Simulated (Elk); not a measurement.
# BeS: TB-mBJ and further runs, part 2 of 2

Aim: an all-electron ground state, then a pass on a fine mesh and the responses that follow from it, each started from the saved state. Runs: TB-mBJ in place of PBEsol (Elk); TB-mBJ, volume scaled by 0.98 (Elk); TB-mBJ, volume scaled by 1.02 (Elk).

Elk 11.2.3, locally patched; DFT TB-mBJ; atomic units in input and logs. Earlier steps stand in the parts before.

## 6. TB-mBJ in place of PBEsol, TDDFT, Elk

The COD entry's cell or inner coordinates are ideal or old and differ from later refinements, so a difference from it is no clean test against experiment.

elk.in

```
tasks
  320

xctype
  100 208 12

rgkmax
  7.5

gmaxvr
  14.0

lmaxapw
  9

lmaxo
  7

lmaxi
  2

nrmtscf
  1.5

lradstp
  4

nempty
  10

epspot
  0.6

epsengy
  1e-07

maxscl
  120

swidth
  0.004

mixtype
  1

beta0
  0.15

lorbcnd
  .true.

nxlo
  3

emaxrf
  1.135

fxctype
  1

gmaxrf
  1.8

sppath
  './'

avec
  0.00000000000 4.58258585222 4.58258585222
  4.58258585222 0.00000000000 4.58258585222
  4.58258585222 4.58258585222 0.00000000000

atoms
  2
  'Be.in'
  1
  0.000000000000 0.000000000000 0.000000000000   0.000 0.000 0.000
  'S.in'
  1
  0.750000000000 0.750000000000 0.750000000000   0.000 0.000 0.000

ngridk
  12 12 12

wplot
  100 100 0
  0.007350 0.742336
```

Launch:

```console
$ OMP_NUM_THREADS=1 elk
```

The terminal shows:

```text
┌─────────────────────────────────┐
│ Elk code version 11.2.3 started │
└─────────────────────────────────┘

Info(readinput): the functional depends on the density's gradient
 twice the muffin-tin radial points are taken where nrmtscf is not given

┌────────────────────┐
│ Current task : 320 │
└────────────────────┘

Info(tddftlr):
 Dielectric tensor written to EPSILON_TDDFT_ij.OUT
 Inverse written to EPSINV_TDDFT_ij.OUT
 Macroscopic part written to EPSM_TDDFT_ij.OUT
 for components
  i = 1, j = 1

 Faraday angle parameters Δδ and Δβ written to FARADAY.OUT
 MOKE Kerr angle written to KERR_TDDFT.OUT
 Magnetic linear dichroism (MLD) spectrum written to MLD.OUT

 Note that the q-vector is zero and therefore the head of the
 tensor is a 3 × 3 matrix and the wings are 3 × ngrf matrices

┌──────────────────┐
│ Elk code stopped │
└──────────────────┘
```

Run time: 81 s. Hardware: 1 thread of Arm Neoverse V2, shared host; peak memory 0.05 GiB.

Dielectric function (random-phase approximation with local fields; smoothed further over energy, so single values depart from the program's file); n, R and the loss function are for light polarised along x:

```tsv
E (eV)	Re εxx	Im εxx	n	R	loss
1.2	4.23	0.01	2.06	0.119	0.001
2.0	4.34	0.02	2.08	0.124	0.001
2.8	4.54	0.03	2.13	0.130	0.002
3.6	4.84	0.05	2.20	0.141	0.002
4.4	5.33	0.08	2.31	0.156	0.003
5.2	6.17	0.16	2.48	0.182	0.004
6.0	8.05	0.55	2.84	0.230	0.008
6.8	10.89	4.74	3.37	0.312	0.034
7.6	6.77	10.68	3.12	0.373	0.067
8.4	0.74	9.92	2.31	0.406	0.100
9.2	-1.48	6.11	1.55	0.403	0.155
10.0	-0.70	5.38	1.54	0.353	0.183
10.8	-2.33	3.81	1.03	0.452	0.191
11.6	-1.06	2.26	0.85	0.346	0.363
12.4	-0.70	2.52	0.98	0.298	0.368
13.2	-0.93	1.94	0.78	0.337	0.420
14.0	-0.80	1.73	0.74	0.322	0.477
14.8	-0.57	1.36	0.67	0.295	0.628
15.6	-0.49	1.25	0.65	0.284	0.692
16.4	-0.50	0.99	0.55	0.314	0.806
17.2	-0.29	0.88	0.56	0.262	1.028
18.0	-0.31	0.79	0.52	0.282	1.095
18.8	-0.14	0.56	0.47	0.257	1.668
19.6	-0.05	0.58	0.52	0.210	1.698
```

## 7. TB-mBJ, volume scaled by 0.98, ground state, Elk

elk.in

```
tasks
  0

xctype
  100 208 12

rgkmax
  7.5

gmaxvr
  14.0

lmaxapw
  9

lmaxo
  7

lmaxi
  2

nrmtscf
  1.5

lradstp
  4

nempty
  5

epspot
  0.6

epsengy
  1e-07

maxscl
  120

swidth
  0.001

mixtype
  1

beta0
  0.15

sppath
  './'

avec
  0.00000000000 4.55182931576 4.55182931576
  4.55182931576 0.00000000000 4.55182931576
  4.55182931576 4.55182931576 0.00000000000

atoms
  2
  'Be.in'
  1
  0.000000000000 0.000000000000 0.000000000000   0.000 0.000 0.000
  'S.in'
  1
  0.750000000000 0.750000000000 0.750000000000   0.000 0.000 0.000

ngridk
  8 8 8
```

Launch:

```console
$ OMP_NUM_THREADS=1 elk
```

The terminal shows:

```text
┌─────────────────────────────────┐
│ Elk code version 11.2.3 started │
└─────────────────────────────────┘

Info(readinput): the functional depends on the density's gradient
 twice the muffin-tin radial points are taken where nrmtscf is not given

┌──────────────────┐
│ Current task : 0 │
└──────────────────┘

Warning(gndstate): core states of species 1 leak from the muffin-tin :   0.2136185799E-02

Warning(gndstate): core states of species 2 leak from the muffin-tin :   0.2481042405E-03

┌──────────────────┐
│ Elk code stopped │
└──────────────────┘
```

INFO.OUT:

```text
┌─────────────────────────┐
│ Elk code version 11.2.3 │
└─────────────────────────┘

All units are atomic (Hartree, Bohr, etc.)

┌─────────────────────────────────────────────────┐
│ Ground-state run starting from atomic densities │
└─────────────────────────────────────────────────┘

Lattice vectors :
   0.000000000       4.551829316       4.551829316
   4.551829316       0.000000000       4.551829316
   4.551829316       4.551829316       0.000000000

Reciprocal lattice vectors :
 -0.6901824378      0.6901824378      0.6901824378
  0.6901824378     -0.6901824378      0.6901824378
  0.6901824378      0.6901824378     -0.6901824378

Unit cell volume      :    188.6200698
Brillouin zone volume :    1.315078579

Muffin-tin inner radius fraction :   0.1000000000E-01

Nuclei treated as point charges

Species : 1 (Be)
 parameters loaded from : Be.in
 name : beryllium
 nuclear charge    :   -4.000000000
 electronic charge :    4.000000000
 atomic mass :    16428.20280
 muffin-tin radius :    1.630000000
 number of radial points in muffin-tin :    449
 inner part over the whole radius :   0.8843509588E-02
 number on inner part of muffin-tin    :    305
 approximate nuclear radius :   0.4290726161E-04
 number of mesh points to nuclear radius :    128
 atomic positions (lattice), magnetic fields (Cartesian) :
  1 :   0.00000000  0.00000000  0.00000000    0.00000000  0.00000000  0.00000000

Species : 2 (S)
 parameters loaded from : S.in
 name : sulphur
 nuclear charge    :   -16.00000000
 electronic charge :    16.00000000
 atomic mass :    58450.91931
 muffin-tin radius :    2.000000000
 number of radial points in muffin-tin :    597
 inner part over the whole radius :   0.9963187155E-02
 number on inner part of muffin-tin    :    421
 approximate nuclear radius :   0.6195814986E-04
 number of mesh points to nuclear radius :    201
 atomic positions (lattice), magnetic fields (Cartesian) :
  1 :   0.75000000  0.75000000  0.75000000    0.00000000  0.00000000  0.00000000

Total number of atoms per unit cell :    2
Total muffin-tin volume :    51.65091225
 ratio of muffin-tin to unit cell volume :   0.2738357180

Spin treatment :
 spin-unpolarised

Number of Bravais lattice symmetries :   48
Number of crystal symmetries         :   24
Crystal has no inversion symmetry
Complex Hermitian eigensolver will be used

k-point grid :      8     8     8
k-point offset :    0.000000000       0.000000000       0.000000000
k-point set is reduced with full crystal symmetry group
Total number of k-points :       43

Muffin-tin radius times maximum |G+k| :    7.500000000
 using average radius
Maximum |G+k| for APW functions       :    4.132231405
Maximum (1/2)|G+k|²                   :    8.537668192
Maximum |G| for potential and density :    14.00000000
Constant for pseudocharge density :    7
 order of it for each species :   14  14
 order of it for pair densities of each species (exact exchange by exxq0 0: 15) :    9  14
Radial integration step length :    4

G-vector grid sizes :     30    30    30
Number of G-vectors :     8801

Maximum angular momentum used for
 APW functions            :    9
 outer part of muffin-tin :    7
 inner part of muffin-tin :    2

Total nuclear charge    :   -20.00000000
Total core charge       :    12.00000000
Total valence charge    :    8.000000000
Total excess charge     :    0.000000000
Total electronic charge :    20.00000000

Effective Wigner radius, rₛ :    1.310659155

Number of empty states         :     10
Total number of valence states :     15
Total number of core states    :     12

Third-order local-orbitals added for an l without core states : T
Total number of local-orbitals :     22

Using Libxc version 7.0.0
Exchange-correlation functional :    100   208    12
 mgga_x_tb09; lda_c_pw
 gradient requirement :    6
 meta-GGA
 potential-only functional

Smearing type :    3
 Fermi-Dirac
Smearing width :   0.1000000000E-02
Effective electronic temperature (K) :    315.7750248

Mixing type :    1
 Adaptive linear mixing

Kohn-Sham potential initialised from atomic data

┌──────────────────────────────┐
│ Self-consistent loop started │
└──────────────────────────────┘

┌─────────────────┐
│ Loop number : 1 │
└─────────────────┘

Energies :
 Fermi                       :    -0.33481671062110
 sum of occupied eigenvalues :     -257.42177149328
 electron kinetic            :      424.78198609326
 core electron kinetic       :      404.87512341651
 Coulomb                     :     -820.45636025182
 Coulomb potential           :     -613.61454089707
 nuclear-nuclear             :     -74.131200511837
 electron-nuclear            :     -880.14046757677
 Hartree                     :      133.81530783679
 Madelung                    :     -513.64908980329
 xc potential                :     -68.589216689476
 exchange                    :      0.0000000000000
 correlation                 :      0.0000000000000
 electron entropic           :    -0.20258620766330E-11
 total energy                :     -395.67437415856

Density of states at Fermi energy :   0.1000002658E-06
 (states/Hartree/unit cell)

Estimated indirect band gap :   0.2497204036
 from k-point 1 to k-point 27
Estimated direct band gap   :   0.2704713198
 at k-point 1

Charges :
 core                        :    12.00000000
 valence                     :    8.000000000
 interstitial                :    2.222593189
 muffin-tins (core leakage)
  species : 1 (Be)
   atom 1                    :    2.474930377     (  0.1638230027E-02)
  species : 2 (S)
   atom 1                    :    15.30247643     (  0.8589340156E-04)
 total in muffin-tins        :    17.77740681
 total calculated charge     :    19.99826155
 total charge                :    20.00000000
 error                       :   0.1738453044E-02

Tran-Blaha '09 constant c :    1.321578263

[... loops left out ...]

┌──────────────────┐
│ Loop number : 19 │
└──────────────────┘

Energies :
 Fermi                       :     0.17789923653051
 sum of occupied eigenvalues :     -231.43516429057
 electron kinetic            :      417.33996347953
 core electron kinetic       :      403.27289470867
 Coulomb                     :     -802.64871116224
 Coulomb potential           :     -609.41996623903
 nuclear-nuclear             :     -74.131200511837
 electron-nuclear            :     -848.79506630779
 Hartree                     :      120.27755565738
 Madelung                    :     -497.93872804273
 xc potential                :     -39.355161531076
 exchange                    :      0.0000000000000
 correlation                 :      0.0000000000000
 electron entropic           :    -0.19646491568636E-11
 total energy                :     -385.30874768271

Density of states at Fermi energy :   0.1000004716E-06
 (states/Hartree/unit cell)

Estimated indirect band gap :   0.1502220390
 from k-point 1 to k-point 27
Estimated direct band gap   :   0.2406476855
 at k-point 1

Charges :
 core                        :    12.00000000
 valence                     :    8.000000000
 interstitial                :    3.332930319
 muffin-tins (core leakage)
  species : 1 (Be)
   atom 1                    :    2.558830128     (  0.2136185799E-02)
  species : 2 (S)
   atom 1                    :    14.10823955     (  0.2481042405E-03)
 total in muffin-tins        :    16.66706968
 total calculated charge     :    19.99756100
 total charge                :    20.00000000
 error                       :   0.2438996924E-02

Tran-Blaha '09 constant c :    1.217877792

┌──────────────────────────────┐
│ Self-consistent loop stopped │
└──────────────────────────────┘

Warning : core states of species 1 leak from the muffin-tin :   0.2136185799E-02

Warning : core states of species 2 leak from the muffin-tin :   0.2481042405E-03

Wrote STATE.OUT
```

Wall time 27 s (1 thread of Arm Neoverse V2, shared host); peak memory 0.05 GiB.

Gap on this mesh: 4.088 eV, least direct gap 6.548 eV.

The TB-mBJ parameter c is 1.218.

## 8. TB-mBJ, volume scaled by 1.02, ground state, Elk

Changes to elk.in since step 7:

```diff
@@ -52,5 +52,5 @@
 avec
-  0.00000000000 4.55182931576 4.55182931576
-  4.55182931576 0.00000000000 4.55182931576
-  4.55182931576 4.55182931576 0.00000000000
+  0.00000000000 4.61293498734 4.61293498734
+  4.61293498734 0.00000000000 4.61293498734
+  4.61293498734 4.61293498734 0.00000000000
```

Launch:

```console
$ OMP_NUM_THREADS=1 elk
```

The terminal shows:

```text
┌─────────────────────────────────┐
│ Elk code version 11.2.3 started │
└─────────────────────────────────┘

Info(readinput): the functional depends on the density's gradient
 twice the muffin-tin radial points are taken where nrmtscf is not given

┌──────────────────┐
│ Current task : 0 │
└──────────────────┘

Warning(gndstate): core states of species 1 leak from the muffin-tin :   0.2112021816E-02

Warning(gndstate): core states of species 2 leak from the muffin-tin :   0.2469350277E-03

┌──────────────────┐
│ Elk code stopped │
└──────────────────┘
```

INFO.OUT:

```text
┌─────────────────────────┐
│ Elk code version 11.2.3 │
└─────────────────────────┘

All units are atomic (Hartree, Bohr, etc.)

┌─────────────────────────────────────────────────┐
│ Ground-state run starting from atomic densities │
└─────────────────────────────────────────────────┘

Lattice vectors :
   0.000000000       4.612934987       4.612934987
   4.612934987       0.000000000       4.612934987
   4.612934987       4.612934987       0.000000000

Reciprocal lattice vectors :
 -0.6810398721      0.6810398721      0.6810398721
  0.6810398721     -0.6810398721      0.6810398721
  0.6810398721      0.6810398721     -0.6810398721

Unit cell volume      :    196.3188482
Brillouin zone volume :    1.263506870

Muffin-tin inner radius fraction :   0.1000000000E-01

Nuclei treated as point charges

Species : 1 (Be)
 parameters loaded from : Be.in
 name : beryllium
 nuclear charge    :   -4.000000000
 electronic charge :    4.000000000
 atomic mass :    16428.20280
 muffin-tin radius :    1.630000000
 number of radial points in muffin-tin :    449
 inner part over the whole radius :   0.8843509588E-02
 number on inner part of muffin-tin    :    305
 approximate nuclear radius :   0.4290726161E-04
 number of mesh points to nuclear radius :    128
 atomic positions (lattice), magnetic fields (Cartesian) :
  1 :   0.00000000  0.00000000  0.00000000    0.00000000  0.00000000  0.00000000

Species : 2 (S)
 parameters loaded from : S.in
 name : sulphur
 nuclear charge    :   -16.00000000
 electronic charge :    16.00000000
 atomic mass :    58450.91931
 muffin-tin radius :    2.000000000
 number of radial points in muffin-tin :    597
 inner part over the whole radius :   0.9963187155E-02
 number on inner part of muffin-tin    :    421
 approximate nuclear radius :   0.6195814986E-04
 number of mesh points to nuclear radius :    201
 atomic positions (lattice), magnetic fields (Cartesian) :
  1 :   0.75000000  0.75000000  0.75000000    0.00000000  0.00000000  0.00000000

Total number of atoms per unit cell :    2
Total muffin-tin volume :    51.65091225
 ratio of muffin-tin to unit cell volume :   0.2630970624

Spin treatment :
 spin-unpolarised

Number of Bravais lattice symmetries :   48
Number of crystal symmetries         :   24
Crystal has no inversion symmetry
Complex Hermitian eigensolver will be used

k-point grid :      8     8     8
k-point offset :    0.000000000       0.000000000       0.000000000
k-point set is reduced with full crystal symmetry group
Total number of k-points :       43

Muffin-tin radius times maximum |G+k| :    7.500000000
 using average radius
Maximum |G+k| for APW functions       :    4.132231405
Maximum (1/2)|G+k|²                   :    8.537668192
Maximum |G| for potential and density :    14.00000000
Constant for pseudocharge density :    7
 order of it for each species :   14  14
 order of it for pair densities of each species (exact exchange by exxq0 0: 15) :    9  14
Radial integration step length :    4

G-vector grid sizes :     30    30    30
Number of G-vectors :     9185

Maximum angular momentum used for
 APW functions            :    9
 outer part of muffin-tin :    7
 inner part of muffin-tin :    2

Total nuclear charge    :   -20.00000000
Total core charge       :    12.00000000
Total valence charge    :    8.000000000
Total excess charge     :    0.000000000
Total electronic charge :    20.00000000

Effective Wigner radius, rₛ :    1.328253995

Number of empty states         :     10
Total number of valence states :     15
Total number of core states    :     12

Third-order local-orbitals added for an l without core states : T
Total number of local-orbitals :     22

Using Libxc version 7.0.0
Exchange-correlation functional :    100   208    12
 mgga_x_tb09; lda_c_pw
 gradient requirement :    6
 meta-GGA
 potential-only functional

Smearing type :    3
 Fermi-Dirac
Smearing width :   0.1000000000E-02
Effective electronic temperature (K) :    315.7750248

Mixing type :    1
 Adaptive linear mixing

Kohn-Sham potential initialised from atomic data

┌──────────────────────────────┐
│ Self-consistent loop started │
└──────────────────────────────┘

┌─────────────────┐
│ Loop number : 1 │
└─────────────────┘

Energies :
 Fermi                       :    -0.34705321518777
 sum of occupied eigenvalues :     -257.75982330121
 electron kinetic            :      424.85170180593
 core electron kinetic       :      404.89078830673
 Coulomb                     :     -820.62274515427
 Coulomb potential           :     -613.71134619949
 nuclear-nuclear             :     -73.149214722918
 electron-nuclear            :     -882.29638116665
 Hartree                     :      134.82285073530
 Madelung                    :     -513.76707205452
 xc potential                :     -68.900178907654
 exchange                    :      0.0000000000000
 correlation                 :      0.0000000000000
 electron entropic           :    -0.20473145638044E-11
 total energy                :     -395.77104334834

Density of states at Fermi energy :   0.1000009382E-06
 (states/Hartree/unit cell)

Estimated indirect band gap :   0.2530867387
 from k-point 1 to k-point 27
Estimated direct band gap   :   0.2610936000
 at k-point 1

Charges :
 core                        :    12.00000000
 valence                     :    8.000000000
 interstitial                :    2.240064711
 muffin-tins (core leakage)
  species : 1 (Be)
   atom 1                    :    2.438705745     (  0.1628503671E-02)
  species : 2 (S)
   atom 1                    :    15.32122954     (  0.8508995399E-04)
 total in muffin-tins        :    17.75993529
 total calculated charge     :    19.99828062
 total charge                :    20.00000000
 error                       :   0.1719381561E-02

Tran-Blaha '09 constant c :    1.322213616

[... loops left out ...]

┌──────────────────┐
│ Loop number : 19 │
└──────────────────┘

Energies :
 Fermi                       :     0.16249778641483
 sum of occupied eigenvalues :     -231.70912901938
 electron kinetic            :      417.25104012596
 core electron kinetic       :      403.28483977269
 Coulomb                     :     -802.57955670083
 Coulomb potential           :     -609.63008411489
 nuclear-nuclear             :     -73.149214722918
 electron-nuclear            :     -850.36362372956
 Hartree                     :      120.93328175165
 Madelung                    :     -497.76451464339
 xc potential                :     -39.330085030446
 exchange                    :      0.0000000000000
 correlation                 :      0.0000000000000
 electron entropic           :    -0.19676473243452E-11
 total energy                :     -385.32851657487

Density of states at Fermi energy :   0.1000004519E-06
 (states/Hartree/unit cell)

Estimated indirect band gap :   0.1538337462
 from k-point 1 to k-point 27
Estimated direct band gap   :   0.2406817150
 at k-point 27

Charges :
 core                        :    12.00000000
 valence                     :    8.000000000
 interstitial                :    3.391105890
 muffin-tins (core leakage)
  species : 1 (Be)
   atom 1                    :    2.527535606     (  0.2112021816E-02)
  species : 2 (S)
   atom 1                    :    14.08135850     (  0.2469350277E-03)
 total in muffin-tins        :    16.60889411
 total calculated charge     :    19.99759055
 total charge                :    20.00000000
 error                       :   0.2409453562E-02

Tran-Blaha '09 constant c :    1.216860119

┌──────────────────────────────┐
│ Self-consistent loop stopped │
└──────────────────────────────┘

Warning : core states of species 1 leak from the muffin-tin :   0.2112021816E-02

Warning : core states of species 2 leak from the muffin-tin :   0.2469350277E-03

Wrote STATE.OUT
```

Wall time 31 s (1 thread of Arm Neoverse V2, shared host); peak memory 0.05 GiB.

Gap on this mesh: 4.186 eV, least direct gap 6.549 eV.

The TB-mBJ parameter c is 1.217.

## 9. Gaps side by side

The first row comes from an earlier session.

| run | mesh | volume (Å³/atom) | gap (eV) | direct gap (eV) |
| --- | --- | --- | --- | --- |
| PBEsol | 16×16×16 | 14.26 | 2.93 | 5.56 |
| TB-mBJ in place of PBEsol | 16×16×16 | 14.26 | 4.14 | 6.56 |
| TB-mBJ, volume scaled by 0.98 | 8×8×8 | 13.98 | 4.09 | 6.55 |
| TB-mBJ, volume scaled by 1.02 | 8×8×8 | 14.55 | 4.19 | 6.55 |

## 10. Summary of results

The summary covers parts 1 to 2.

| quantity | value |
| --- | --- |
| gap, PBEsol | 2.93 eV |
| gap, TB-mBJ in place of PBEsol | 4.14 eV |
| gap, TB-mBJ, volume scaled by 0.98 | 4.09 eV |
| gap, TB-mBJ, volume scaled by 1.02 | 4.19 eV |
| strongest local maximum of Im εxx and peak of the loss along x, TB-mBJ in place of PBEsol, independent particles | 7.8 and – eV |
| lightest electron mass, TB-mBJ in place of PBEsol | 0.316 |
| strongest local maximum of Im εxx and peak of the loss along x, TB-mBJ in place of PBEsol, random-phase approximation with local fields | 7.8 and – eV |
| d(gap)/d ln V (TB-mBJ) | 2.5 eV |

What this shows: TB-mBJ, a potential fitted to gaps, takes the gap from 2.93 to 4.14 eV. Expanding the cell widens the gap by 25 meV for each per cent of volume. Spectra are summed at the mesh's points alone, so fine wiggles come from the mesh. Cautions: TB-mBJ has no energy functional, levels alone carry meaning.
